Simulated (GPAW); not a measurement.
# TiPt (Pm-3m) in GPAW: single point with PBE

Aim: the single point of TiPt with PBE.

Everything below comes from runs of GPAW 26.7.0. Logs are shortened: lines on timing, memory, paths and dates and some standing lists are left out, and cuts for length are marked. The log counts tension as positive stress, the text compression.

### 1 The crystal as given

Symmetry: Pm-3m, No. 221, cubic system. Conventional cell: a = 3.192 Å, b = 3.192 Å, c = 3.192 Å, α = 90.00°, β = 90.00°, γ = 90.00°. Pt (site symmetry m-3m) has 8 Ti at 2.76 Å as nearest neighbours. Ti (site symmetry m-3m) has 8 Pt at 2.76 Å as nearest neighbours.

### 2 Single point, PBE

File TiPt.cif:

```cif
data_TiPt
_cell_length_a 3.19200000
_cell_length_b 3.19200000
_cell_length_c 3.19200000
_cell_angle_alpha 90.00000000
_cell_angle_beta 90.00000000
_cell_angle_gamma 90.00000000
_space_group_name_H-M_alt 'P1'
_space_group_name_Hall 'P 1'
_space_group_IT_number 1
loop_
_space_group_symop_operation_xyz
'x,y,z'
loop_
_atom_site_label
_atom_site_type_symbol
_atom_site_symmetry_multiplicity
_atom_site_Wyckoff_symbol
_atom_site_fract_x
_atom_site_fract_y
_atom_site_fract_z
_atom_site_occupancy
Pt1 Pt 1 a 0.0000000000 0.0000000000 0.0000000000 1
Ti1 Ti 1 a 0.5000000000 0.5000000000 0.5000000000 1
```

Potentials or basis: GPAW PAW data sets (gpaw-data 1.2.1), pw.

Run with:

```sh
$ OMP_NUM_THREADS=1 gpaw run TiPt.cif -p 'mode=PW(600),xc=PBE,kpts={size:(8,8,8),gamma:True},occupations={name:fermi-dirac,width:0.05},nbands=27,convergence={density:1e-05,energy:1e-05},maxiter=150,txt=gpaw.txt' --properties efs -w gs.gpw
```

The log of the run:

```text
__  _  _
 | _ |_)|_||  |
 |__||  | ||/\| - 26.7.0

Input parameters:
  mode=PW(ecut=600.0),
  convergence={'density': 1e-05, 'energy': 1e-05},
  kpts=MonkhorstPack(size=[8, 8, 8], gamma=True),
  maxiter=150,
  nbands=27,
  occupations=Occupations(name='fermi-dirac', width=0.05),
  xc=XC(name='PBE')

Diagonalizing LCAO Hamiltonian
Converting LCAO to pw mode
   .-------.
  /|       |
 * |       |
 | |  Ti   |
 | .-------.
 |/       /
 Pt------*

Atoms  # Å, Bohr magnetons
|   | symbol |        x |        y |        z |    initial magnetic moments |
|---|--------|----------|----------|----------|-----------------------------|
| 0 |     Pt | 0.000000 | 0.000000 | 0.000000 | ( 0.0000,  0.0000,  0.0000) |
| 1 |     Ti | 1.596000 | 1.596000 | 1.596000 | ( 0.0000,  0.0000,  0.0000) |

Unit cell  # Å
| periodic |        x |        y |        z |  lengths |    angles |
|----------|----------|----------|----------|----------|-----------|
|      yes | 3.192000 | 0.000000 | 0.000000 | 3.192000 | 90.000000 |
|      yes | 0.000000 | 3.192000 | 0.000000 | 3.192000 | 90.000000 |
|      yes | 0.000000 | 0.000000 | 3.192000 | 3.192000 | 90.000000 |

Number of symmetries: 48
Symmetry operations  # r_c * U_cc + t_c -> r_c
|    | kind |            matrix            |
|----|------|------------------------------|
|  0 |  E   |  1, 0, 0,  0, 1, 0,  0, 0, 1 |
|  1 |  σ   |  1, 0, 0,  0, 1, 0,  0, 0,-1 |
|  2 |  σ   |  1, 0, 0,  0, 0, 1,  0, 1, 0 |
|  3 |  C4  |  1, 0, 0,  0, 0, 1,  0,-1, 0 |
|  4 |  C4  |  1, 0, 0,  0, 0,-1,  0, 1, 0 |
|  5 |  σ   |  1, 0, 0,  0, 0,-1,  0,-1, 0 |
|  6 |  σ   |  1, 0, 0,  0,-1, 0,  0, 0, 1 |
|  7 |  C2  |  1, 0, 0,  0,-1, 0,  0, 0,-1 |
|  8 |  σ   |  0, 1, 0,  1, 0, 0,  0, 0, 1 |
|  9 |  C2  |  0, 1, 0,  1, 0, 0,  0, 0,-1 |
| 10 |  C3  |  0, 1, 0,  0, 0, 1,  1, 0, 0 |
| 11 |  S6  |  0, 1, 0,  0, 0, 1, -1, 0, 0 |
| 12 |  S6  |  0, 1, 0,  0, 0,-1,  1, 0, 0 |
| 13 |  C3  |  0, 1, 0,  0, 0,-1, -1, 0, 0 |
| 14 |  C4  |  0, 1, 0, -1, 0, 0,  0, 0, 1 |
| 15 |  S4  |  0, 1, 0, -1, 0, 0,  0, 0,-1 |
| 16 |  C3  |  0, 0, 1,  1, 0, 0,  0, 1, 0 |
| 17 |  S6  |  0, 0, 1,  1, 0, 0,  0,-1, 0 |
| 18 |  σ   |  0, 0, 1,  0, 1, 0,  1, 0, 0 |
| 19 |  C4  |  0, 0, 1,  0, 1, 0, -1, 0, 0 |
| 20 |  C2  |  0, 0, 1,  0,-1, 0,  1, 0, 0 |
| 21 |  S4  |  0, 0, 1,  0,-1, 0, -1, 0, 0 |
| 22 |  S6  |  0, 0, 1, -1, 0, 0,  0, 1, 0 |
| 23 |  C3  |  0, 0, 1, -1, 0, 0,  0,-1, 0 |
| 24 |  S6  |  0, 0,-1,  1, 0, 0,  0, 1, 0 |
| 25 |  C3  |  0, 0,-1,  1, 0, 0,  0,-1, 0 |
| 26 |  C4  |  0, 0,-1,  0, 1, 0,  1, 0, 0 |
| 27 |  σ   |  0, 0,-1,  0, 1, 0, -1, 0, 0 |
| 28 |  S4  |  0, 0,-1,  0,-1, 0,  1, 0, 0 |
| 29 |  C2  |  0, 0,-1,  0,-1, 0, -1, 0, 0 |
| 30 |  C3  |  0, 0,-1, -1, 0, 0,  0, 1, 0 |
| 31 |  S6  |  0, 0,-1, -1, 0, 0,  0,-1, 0 |
| 32 |  C4  |  0,-1, 0,  1, 0, 0,  0, 0, 1 |
| 33 |  S4  |  0,-1, 0,  1, 0, 0,  0, 0,-1 |
| 34 |  S6  |  0,-1, 0,  0, 0, 1,  1, 0, 0 |
| 35 |  C3  |  0,-1, 0,  0, 0, 1, -1, 0, 0 |
| 36 |  C3  |  0,-1, 0,  0, 0,-1,  1, 0, 0 |
| 37 |  S6  |  0,-1, 0,  0, 0,-1, -1, 0, 0 |
| 38 |  σ   |  0,-1, 0, -1, 0, 0,  0, 0, 1 |
| 39 |  C2  |  0,-1, 0, -1, 0, 0,  0, 0,-1 |
| 40 |  σ   | -1, 0, 0,  0, 1, 0,  0, 0, 1 |
| 41 |  C2  | -1, 0, 0,  0, 1, 0,  0, 0,-1 |
| 42 |  C2  | -1, 0, 0,  0, 0, 1,  0, 1, 0 |
| 43 |  S4  | -1, 0, 0,  0, 0, 1,  0,-1, 0 |
| 44 |  S4  | -1, 0, 0,  0, 0,-1,  0, 1, 0 |
[... 62 lines left out ...]
    |   6s |  1.000 |      -5.628 |    1.307 |
    |   5p |  6.000 |     -56.051 |    1.371 |
    |   6p |  0.000 |      -0.845 |    1.371 |
    |   5d |  9.000 |      -6.153 |    1.307 |
    |    s |        |      21.583 |    1.307 |
    |    d |        |      21.058 |    1.307 |

    Using partial waves for Pt as LCAO basis

  Ti:
    name:    Titanium
    Z:       22.0
    valence: 12
    core:    10
    charge:  0.0  # [|e|]
    compensation charges:
      type: gauss
      rc: 0.38  # [Å]
      lmax: 2
    cutoffs:
      filter: 2.23  # [Å]
      core: 1.02  # [Å]
    projectors
    | kind |    occ | energy [eV] | rcut [Å] |
    |------|--------|-------------|----------|
    |   3s |  2.000 |     -62.623 |    1.270 |
    |   4s |  2.000 |      -4.466 |    1.270 |
    |   3p |  6.000 |     -38.862 |    1.058 |
    |   4p |  0.000 |      -1.466 |    1.058 |
    |   3d |  2.000 |      -4.258 |    1.058 |
    |    d |        |      22.953 |    1.058 |

    Using partial waves for Ti as LCAO basis

Reference energy: -523599.377049  # eV

eigensolver:
  PPCG
  Converge bands: occupied
  niter=2

density mixing:
  MSR1-Mixer
  Pratt-step length: 0.05
  Maximum mixing coefficient: 0.75
  Old densities: 10
  SVD Regularization: 0.005
  Good broyden scale: 1.0
  Trust region scale: 1.0
  Backstep threshold: 4.0
  History deletion threshold: 6.0
  Fourier metric: weight=20.0, sigma=0.015

occupation numbers:
  Fermi-Dirac:
    width: 0.0500  # eV

poisson solver:
  ecut: 4800.0  # eV

xc functional:
  name: PBE with 2 nearest neighbor stencil

convergence criteria:
- Maximum integral of absolute [dens]ity change: 1e-05 electrons / valence electron
- Maximum [total energy] change in last 3 cyles: 1e-05 eV / valence electron
- Maximum integral of absolute [eigenst]ate change: 4e-08 eV^2 / valence electron
maximum number of iterations: 150

SCF iterations
|iter     | |      energy | eigst |  dens |
|---------|-|-------------|-------|-------|
|iter:   1| |  -15.869220 | +0.07 |       |
|iter:   2| |  -15.446990 | -2.48 | -1.11 |
|iter:   3| |  -14.799357 | -2.07 | -1.19 |
|iter:   4| |  -14.623927 | -2.36 | -1.49 |
|iter:   5| |  -14.619984 | -3.56 | -2.08 |
|iter:   6| |  -14.620194 | -3.28 | -2.28 |
|iter:   7| |  -14.620557 | -4.81 | -3.17 |
|iter:   8| |  -14.620608 | -5.23 | -3.44 |
|iter:   9| |  -14.620609c| -6.65 | -4.18 |
|iter:  10| |  -14.620606c| -7.65c| -4.46 |
|iter:  11| |  -14.620605c| -8.41c| -5.39c|

Converged in 11 steps
Energy contributions relative to reference atoms: (reference = -523599.377049)

Energy contributions:
  Kinetic:          -3.951262
  Coulomb:           0.016229
  Zero:             -0.417016
  External:          0.000000
  Xc:              -10.254964
  Entropy:          -0.027184
  Spinorbit:         0.000000
  ----------------------------
  Free energy:     -14.634198
  Extrapolated:    -14.620605

dipole moment: (-11.012096, -11.012096, -11.012096)  # |e|*Ang

Fermi level: 10.560
Eigenvalues  # (at kpt = [0.000, 0.000, 0.000])
| band index |      eig [eV] | occ [0-2] |
|------------|---------------|-----------|
|          0 |       -47.056 |     2.000 |
|        ... |               |           |
|          5 |       -23.224 |     2.000 |
|          6 |       -23.224 |     2.000 |
|          7 |         2.024 |     2.000 |
|          8 |         5.035 |     2.000 |
|          9 |         5.035 |     2.000 |
|         10 |         7.617 |     2.000 |
[... 8 lines left out ...]
|         19 |        18.038 |     0.000 |
|         20 |        18.038 |     0.000 |
|        ... |               |           |
|         26 |        27.530 |     0.000 |

No gap
No difference between direct/indirect transitions

Forces  # eV/Ang
|       x |       y |       z |
|---------|---------|---------|
| 0.00000 | 0.00000 | 0.00000 |  # Pt   0
| 0.00000 | 0.00000 | 0.00000 |  # Ti   1

Stress tensor  # eV/Ang^3
|        x |        y |        z |
|----------|----------|----------|
| 0.012582 | 0.000000 | 0.000000 |
| 0.000000 | 0.012582 | 0.000000 |
| 0.000000 | 0.000000 | 0.012582 |

# Writing to gs.gpw (mode='')
```

It took 15 s on 1 thread of Intel Xeon Platinum 8488C (Sapphire Rapids), shared host; peak memory 0.17 GiB.

What came out:

- Free energy: -14.6342 eV
- Pressure: -2.0 GPa
- Band gap on the k mesh: none (metal or under the smearing width)

The run has no spin-orbit coupling, so splittings on Pt are missing.

### 3 The reference run

An earlier run on the cell as given: functional PBE; potentials or basis GPAW PAW data sets (gpaw-data 1.2.1); cutoff 600 eV; basis pw; k mesh 8 × 8 × 8; occupations fermi-dirac, width 0.05 eV; no spin polarisation.

- Pressure: -2.0 GPa
- Band gap on the k mesh: none (metal or under the smearing width)
